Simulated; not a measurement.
A surface is cut from this relaxed crystal of TiO:

```cif
data_structure
_symmetry_space_group_name_H-M 'P 1'
_symmetry_Int_Tables_number 1
_cell_length_a 5.1075
_cell_length_b 5.1075
_cell_length_c 5.8437
_cell_angle_alpha 105.788
_cell_angle_beta 105.788
_cell_angle_gamma 48.136
_cell_volume 108.37
loop_
_atom_site_label
_atom_site_type_symbol
_atom_site_fract_x
_atom_site_fract_y
_atom_site_fract_z
_atom_site_occupancy
Ti1 Ti 0.00000 0.00000 0.50000 1
Ti2 Ti 0.33785 0.33785 0.17331 1
Ti3 Ti 0.66215 0.66215 0.82669 1
Ti4 Ti 0.35100 0.35100 0.67479 1
Ti5 Ti 0.64900 0.64900 0.32521 1
O1 O 0.17142 0.17142 0.34415 1
O2 O 0.82858 0.82858 0.65585 1
O3 O 0.17265 0.17265 0.83149 1
O4 O 0.82735 0.82735 0.16851 1
O5 O 0.50000 0.50000 0.00000 1
```

Miller indices refer to the conventional cell of C2/m (No. 12), a = 9.327 Å, b = 4.166 Å, c = 5.844 Å, α = 90.00°, β = 107.34°, γ = 90.00°.

The (001) slab of 12 planes, 10.3 Å thick with 15 Å of vacuum as cut; outer planes TiO (top) and TiO (bottom).

These are results of an electronic-structure code, DFT PBE, scalar-relativistic, plane waves, PAW, not measurements. Settings: cutoff 420 eV, Γ-centred mesh 9×8×1 on the computed 20-atom cell, Gaussian smearing of 0.10 eV; no spin polarisation. A dipole correction removes the field between periodic images along c.

With the atoms at the bulk's places:

| Quantity | Value |
| --- | --- |
| Surface energy (mean of both faces) | 2.31 J/m² |
| Work function | 2.37 eV (top), 2.92 eV (bottom) |
| Dipole of the slab along +c, per cell | 0.06 e·Å |

(1) What changes when all atoms relax within this surface cell and its symmetry?

Spin polarisation was left out, and a magnetic state may lie lower.

Results:

(1) The energy falls by 0.663 J/m² a face, and the largest move is 0.37 Å.

```
Surface energy (mean of both faces)   : 1.64 J/m²
Work function                         : 2.66 eV (top), 2.86 eV (bottom)
Dipole of the slab along +c, per cell : 0.02 e·Å
```

```tsv
plane (bottom to top)	atoms	spacing to next, bulk (Å)	relaxed (Å)	change (%)	rumpling (Å)
1	TiO	0.922	1.068	+15.8	0.174
2	Ti	0.922	0.680	-26.3	0.000
3	TiO	0.914	1.020	+11.7	0.166
4	TiO	0.953	0.875	-8.2	0.002
5	O	0.953	1.010	+6.0	0.000
6	TiO	0.914	0.855	-6.4	0.029
7	TiO	0.922	0.978	+6.1	0.097
8	Ti	0.922	0.883	-4.2	0.000
9	TiO	0.914	1.002	+9.6	0.178
10	TiO	0.953	0.834	-12.6	0.061
11	O	0.953	0.827	-13.3	0.000
12	TiO				0.254
```

The reference crystal is a form of TiO, which isn't its usual structure.

Wall time of the runs, where recorded: PBE single point (2 runs, 10 to 20 atoms), 72 to 78 s each on 1 to 2 threads; PBE cell relaxation (10 atoms), 1.7 min on 2 threads; PBE relaxation (20 atoms), 8.4 min on 2 threads. They ran on various AMD EPYC and Intel Xeon processors. Launch command of the longest: `dft run input.yaml --threads 2 --pin off --max-ram 5120MiB --backend cpu --events-out ev --progress --plain --runs-dir out`. Each time covers all that its run computed. The hosts were shared with other jobs. The program was a development build.
